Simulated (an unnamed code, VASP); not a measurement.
# CuO (Tenorite) in VASP and in the unnamed code

File INCAR:

```
  ALGO = Normal
  EDIFF = 1E-6
  ENCUT = 520
  GGA = PE
  ISIF = 2
  ISMEAR = 0
  LASPH = True
  LCHARG = True
  LELF = True
  LREAL = False
  LWAVE = False
  NELM = 60
  PREC = Accurate
  SIGMA = 0.02
```

Contents of KPOINTS:

```
k-points
0
Gamma
  10 10 5
```

File POSCAR:

```
CuO
1.0
    2.3418500000     -1.7113000000      0.0000000000
    2.3418500000      1.7113000000      0.0000000000
   -0.8500274268      0.0000000000      5.0578693947
Cu O
2 2
Direct
    0.5000000000      0.0000000000      0.5000000000
    0.0000000000      0.5000000000      0.0000000000
    0.4184000000      0.5816000000      0.7500000000
    0.5816000000      0.4184000000      0.2500000000
```

File input.yaml:

```yaml
crystal:
  lattice:
    - [2.34185, -1.7113, 0.0]
    - [2.34185, 1.7113, 0.0]
    - [-0.8500274268, 0.0, 5.0578693947]
  atoms:
    - { symbol: Cu, position: [0.5, 0.0, 0.5] }
    - { symbol: Cu, position: [0.0, 0.5, 0.0] }
    - { symbol: O, position: [0.4184, 0.5816, 0.75] }
    - { symbol: O, position: [0.5816, 0.4184, 0.25] }
hamiltonian:
  xc: pbe
  pseudopotentials: { kind: paw }
kpoints:
  mp_grid: { grid: [10, 10, 5] }
scf:
  occupations: { method: gaussian, width: 0.02 }
output:
  forces: true
  stress: true
  eigenvalues: true
```

Alike in both runs: functional PBE; k mesh 10 × 10 × 5; occupations gaussian, width 0.02 eV; no spin polarisation.

```csv
,VASP,unnamed code
version,VASP 6.6.1,unnamed code
potentials or method,"VASP PAW PBE potentials, release 64 (Cu, O)",unnamed-code PAW
plane-wave cutoff (eV),520,420
valence electrons in the cell,34,50
task,electron localisation function,single point
```

|  | VASP | unnamed code | unnamed code less VASP |
| --- | --- | --- | --- |
| gap on the k mesh at the Fermi level (eV) | none | none | - |
| pressure (GPa) | 6.3 | 5.7 | -0.61 |
| largest component of the traceless stress (GPa) | 1.35 | 1.29 | -0.062 |
| rms of the force components (eV/Å) | 0.089 | 0.107 | +0.0179 |

Atom by atom the forces differ by 0.018 eV/Å (rms over components). A gap of «none» marks a metal or a gap that the smearing closes. The functional is the same, so the differences come from potentials, cutoffs and numerics. The two sets of potentials don't hold the same shells in valence.

Caveats: the run has no spin polarisation; semilocal functionals often make such compounds metallic where correlation or magnetic order opens a gap, which also shifts bond lengths; the pressure holds a Pulay correction of +0.7 GPa for the finite cutoff (unnamed code). With open d or f shells a metallic result of PBE can be an artefact of self-interaction; +U or a hybrid may open a gap.

Run times:

- unnamed code: 8.4 s of wall time on 2 threads of an Intel Xeon at 2.5 GHz (Skylake/Cascade Lake), started by `dft run input.yaml --threads 2 --pin off --max-ram 5632MiB --backend cpu --events-out ev --progress --plain --runs-dir out`.

Each run was timed once on a shared host, so it is rough. A run may also have computed things that aren't shown. The unnamed code was a development build.
